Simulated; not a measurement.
MgSi under changes of volume

One of the cells (17.707 Å³/atom); the others are scaled copies at fixed shape and fractional positions:

```
Si Mg
1.0
     5.33040   -1.48281    0.00000
     5.33040    1.48281    0.00000
    -1.65271    0.00000    4.48063
Si Mg
2 2
Direct
  0.34752 0.34752 0.15837
  0.65248 0.65248 0.84163
  0.10579 0.10579 0.31405
  0.89421 0.89421 0.68595
```

The cell comes from a database or a generator and needn't be the stable form of this composition.

```yaml
Program: an electronic-structure code
Functional: PBE
Potentials_or_basis: built-in PAW
Cutoff: "420 eV (not typed: the program's choice for these potentials)"
k_mesh: 9 × 9 × 6
Occupations: fermi-dirac, width 0.05 eV
Spin: no spin polarisation
```

| volume (Å³/atom) | energy over the lowest point (meV/atom) | pressure (GPa) | largest force (eV/Å) |
| --- | --- | --- | --- |
| 16.645 | 18.22 | 5.2 | 0.016 |
| 16.999 | 8.66 | 3.5 | 0.061 |
| 17.353 | 2.71 | 1.9 | 0.107 |
| 17.707 | 0.00 | 0.5 | 0.148 |
| 18.062 | 0.22 | -0.7 | 0.186 |
| 18.416 | ? | ? | ? |
| 18.770 | 8.30 | -2.9 | 0.252 |

Problem. What does the run at 18.416 Å³/atom give?

Solution. Energy over the lowest point 3.08 meV/atom; pressure -1.8 GPa; largest force 0.221 eV/Å.

Worked out: A Birch-Murnaghan fit of order 3 (a polynomial in V^(-2/3)) to the other rows has its minimum at 17.85 Å³/atom with B0 = V·E''(V) = 64 GPa and B' = 4.3 at fixed shape and positions, which overstates the stiffness. It gives 3.07 meV/atom at 18.416 Å³/atom, against the run's 3.08, and -dE/dV = -1.8 GPa, against -1.8.

Energies are extrapolated to zero smearing.

Run times: 7 timed runs behind this (PBE single point; inputs of 4 atoms) took 8 to 13 s of wall time each (median 9.2 s), on 2 threads of Intel Xeon at 2.5 GHz (Skylake/Cascade Lake). Launch command: `dft run input.yaml --threads 2 --pin off --max-ram 5120MiB --backend cpu --events-out ev --progress --plain --runs-dir out`. The hosts were shared, so the times are rough. The program was a development build.
